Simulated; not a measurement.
Input, command and steps of a relaxation.

```yaml
crystal:
  lattice:
    - [6.2759984883, -1.9518554421, 0.2790690755]
    - [6.2759984883, 1.9518554421, 0.2790690755]
    - [-1.5753275982, 0.0, 6.3097046687]
  atoms:
    - { symbol: Pd, position: [0.0, 0.0, 0.0] }
    - { symbol: Pd, position: [0.0, 0.0, 0.5] }
    - { symbol: Br, position: [0.9482292811, 0.3201619418, 0.3017837476] }
    - { symbol: Br, position: [0.6798380582, 0.0517707189, 0.1982162524] }
    - { symbol: Br, position: [0.0517707189, 0.6798380582, 0.6982162524] }
    - { symbol: Br, position: [0.3201619418, 0.9482292811, 0.8017837476] }
basis:
  ecutwfc: 420
kpoints:
  mp_grid: { grid: [10, 10, 6] }
hamiltonian:
  xc: pbe
  dispersion: d3bj
scf:
  occupations: { method: gaussian, width: 0.02 }
output:
  forces: true
  stress: true
  eigenvalues: true
  write_density: true
  write_potential: true
  elf: true
  volumetric_format: npy
relax:
  adjacent_minimum: "off"
  f_tol: 0.01
  max_steps: 30
  cell: { stress_tol: 0.1, fix: [volume] }
```

```bash
dft run input.yaml --threads 1 --pin off --max-ram 2560MiB --backend cpu --events-out ev --progress --plain --runs-dir out
```

Theory: DFT PBE+D3(BJ), scalar-relativistic, plane waves, PAW.

The volume is held at 0.97 times that of the relaxed cell.

Of 4 frames 3 are shown, positions in Å and forces in eV/Å; the SCF threshold varies from step to step. Steps run on the plane waves of an earlier cell, with a Pulay correction in the pressure. The basis is chosen afresh for the last frame, the zero of the energies, and at times for earlier ones too; energy and pressure step there, also at an unchanged geometry.

```xyz
6
Lattice="6.2760 -1.9519 0.2791 6.2760 1.9519 0.2791 -1.5753 0.0000 6.3097" Properties=species:S:1:pos:R:3:forces:R:3 pbc="T T T" step=1 free_energy_over_end_meV_per_atom=3.34 pressure_GPa=1.83
Pd    0.0000    0.0000    0.0000    0.0000    0.0000    0.0000
Pd   -0.7877    0.0000    3.1549    0.0000    0.0000    0.0000
Br    7.4850   -1.2259    2.2581    0.2947    0.1317    0.0710
Br    4.2793   -1.2259    1.4549   -0.2947    0.1317   -0.0710
Br    3.4917    1.2259    4.6097   -0.2947   -0.1317   -0.0710
Br    6.6973    1.2259    5.4130    0.2947   -0.1317    0.0710
6
Lattice="6.2597 -1.9473 0.2662 6.2597 1.9473 0.2662 -1.5857 0.0000 6.3438" Properties=species:S:1:pos:R:3:forces:R:3 pbc="T T T" step=2 free_energy_over_end_meV_per_atom=0.28 pressure_GPa=0.28
Pd    0.0000    0.0000    0.0000    0.0000    0.0000    0.0000
Pd   -0.7928    0.0000    3.1719    0.0000    0.0000    0.0000
Br    7.4903   -1.2107    2.2600   -0.0759   -0.0060   -0.0170
Br    4.2363   -1.2107    1.4443    0.0759   -0.0060    0.0170
Br    3.4434    1.2107    4.6162    0.0759    0.0060    0.0170
Br    6.6975    1.2107    5.4319   -0.0759    0.0060   -0.0170
6
Lattice="6.2768 -1.9382 0.2676 6.2768 1.9382 0.2676 -1.5891 0.0000 6.3561" Properties=species:S:1:pos:R:3:forces:R:3 pbc="T T T" step=4 free_energy_over_end_meV_per_atom=0.00 pressure_GPa=0.44
Pd    0.0000    0.0000    0.0000    0.0000    0.0000    0.0000
Pd   -0.7946    0.0000    3.1780    0.0000    0.0000    0.0000
Br    7.4962   -1.1942    2.2621    0.0026   -0.0067    0.0023
Br    4.2628   -1.1942    1.4511   -0.0026   -0.0067   -0.0023
Br    3.4682    1.1942    4.6292   -0.0026    0.0067   -0.0023
Br    6.7016    1.1942    5.4401    0.0026    0.0067    0.0023
```

It took 4.3 min on 1 thread of Arm Neoverse V1 (shared host), peak memory 0.92 GiB.